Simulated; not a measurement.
EuCo2P2:

```
CELL_PARAMETERS angstrom
-1.89076 1.89076 5.43496
1.89076 -1.89076 5.43496
1.89076 1.89076 -5.43496
ATOMIC_POSITIONS crystal
Eu 0.00000 0.00000 0.00000
Co 0.25000 0.75000 0.50000
Co 0.75000 0.25000 0.50000
P 0.35210 0.35210 0.00000
P 0.64790 0.64790 0.00000
```

The cell is a database's computed one.

Alike in all runs: program unnamed; functional PBEsol; potentials or basis built-in PAW; cutoff 420 eV (not typed: the program's choice for these potentials); k mesh 8 × 8 × 8; occupations fermi-dirac, width 0.05 eV.

Starts and where they ended:

```tsv
start	free energy over the lowest (meV/atom)	net moment (μB)	site or absolute moments (μB)	gap
collinear spin, ferromagnetic start of up to 3.5 μB; fixed moment 5.5	3.6	5.50	Eu +6.61; Co -0.57; P -0.04	-
collinear spin, ferromagnetic start of up to 8.78 μB; fixed moment 13.8	1014.5	13.80	Eu +7.12; Co +2.11; P +0.35	-
collinear spin, ferromagnetic start of up to 10.5 μB; fixed moment 16.5	2379.7	16.50	Eu +7.37; Co +2.58; P +0.54	-
collinear spin, ferromagnetic start of up to 14 μB; fixed moment 22	6561.7	22.00	Eu +7.76; Co +3.29; P +1.05	-
collinear spin, ferromagnetic start of up to 7 μB; fixed moment 11	254.0	11.00	Eu +6.89; Co +1.44; P +0.13	-
collinear spin, ferromagnetic start of up to 1.78 μB; fixed moment 2.8	205.0	2.80	Eu +6.33; Co -1.36; P -0.14	-
collinear spin, ferromagnetic start of up to 5.22 μB; fixed moment 8.2	0.0	8.20	Eu +6.70; Co +0.59; P -0.00	-
collinear spin, program default start; fixed moment 0	1326.9	0.00	-	-
```

All polarised runs hold their moment fixed, so the table maps the energy against it. A still lower state may exist.

Caveats: spin-orbit coupling is left out, which moves the levels of the heavy elements; the total moment is fixed, so each spin has its own Fermi level; without U or exact exchange the f levels are misplaced, which can close gaps and shift moments and volumes; forces of over 1 eV/Å show positions far from the minimum, so gaps and moduli don't describe the material at rest (some runs).

Timing: 8 timed runs behind this (PBEsol single point; inputs of 5 atoms) needed 23 to 53 s of wall time each (median 29 s), on one thread of Intel Xeon at 2.3 GHz. Launch command: `dft run input.yaml --threads 1 --pin off --max-ram 3584MiB --backend cpu --events-out ev --progress --plain --runs-dir out`. The hosts were shared with other jobs. The program was a development build.
